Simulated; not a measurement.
LaBi:

```
Bi La
1.0
     0.00000    3.28250    3.28250
     3.28250    0.00000    3.28250
     3.28250    3.28250    0.00000
Bi La
1 1
Direct
  0.50000 0.50000 0.50000
  0.00000 0.00000 0.00000
```

Base run:

| Quantity | Value |
| --- | --- |
| Program | unnamed code |
| Functional | r2SCAN |
| Potentials or basis | all-electron LAPW, scalar-relativistic |
| Cutoff | 164 eV (chosen from the basis error) |
| Basis error allowed | 0.001 eV/atom |
| k mesh | 7 × 7 × 7 |
| Occupations | fermi-dirac, width 0.05 eV |
| Spin | no spin polarisation |

Its results: pressure 2.5 GPa.

Task: The run is repeated on the same cell with these changes: functional from r2SCAN to PBEsol. What comes out?

Result: Pressure -0.1 GPa.

Timing: of two timed runs behind this (inputs of 2 atoms), the shorter took 5.8 s of wall time and the longer 7.5 s, on 2 threads of Arm Neoverse V2. The hosts were shared, and the program was a development build.
